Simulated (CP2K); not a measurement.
## BeSe under changes of volume

One of the cells (16.290 Å³/atom); the others are scaled copies at fixed shape and fractional positions:

```
Se Be
1.0
     3.58503    0.00000    0.00000
     1.79252    3.10473    0.00000
     1.79252    1.03491    2.92717
Se Be
1 1
Direct
  0.75000 0.75000 0.75000
  0.00000 0.00000 0.00000
```

* Program: CP2K 2026.2
* Functional: PBE
* Potentials or basis: POTENTIAL_UZH Se GTH-PBE-q6, Be GTH-PBE-q2; TZVP-MOLOPT-PBE-GTH basis
* Density cutoff: 11565 eV
* k mesh: 9 × 9 × 9
* Occupations: fermi-dirac, width 0.05 eV
* Spin: no spin polarisation

```csv
volume (Å³/atom),energy over the lowest point (meV/atom),pressure (GPa),gap on the mesh (eV)
15.313,75.23,12.3,3.16
15.639,52.66,10.0,3.23
15.965,34.57,7.8,3.29
16.290,20.60,5.9,3.35
16.616,?,?,?
16.942,3.63,2.5,3.46
17.268,0.00,1.1,3.51
```

Task: What does the run at 16.616 Å³/atom give?

Result: Energy over the lowest point 10.38 meV/atom; pressure 4.2 GPa; gap on the mesh 3.41 eV.

Worked out: A Birch-Murnaghan fit of order 3 (a polynomial in V^(-2/3)) to the other rows has its minimum at 17.51 Å³/atom, just outside them, with B0 = V·E''(V) = 72 GPa and B' = 3.6. It gives 10.39 meV/atom at 16.616 Å³/atom, against the run's 10.38, and -dE/dV = 4.2 GPa, against 4.2. A straight line through the other rows of the gap, of slope 2.9 eV per unit of ln V, gives 3.40 eV, against the run's 3.41.

Energies are extrapolated to zero smearing.

Caveats: an odd mesh through Γ misses points on the zone boundary, where band edges often lie; the basis of atomic orbitals isn't converged, which shifts pressures, moduli and gaps. Spin-orbit coupling on Se is left out.

Timing: 7 timed runs behind this (PBE single point; inputs of 2 atoms) took 14 to 18 s of wall time each (median 14 s), on one thread of Arm Neoverse V2. Launch command: `OMP_NUM_THREADS=1 cp2k.psmp -i bese_eos.inp -o bese_eos.out`. The hosts were shared with other jobs.
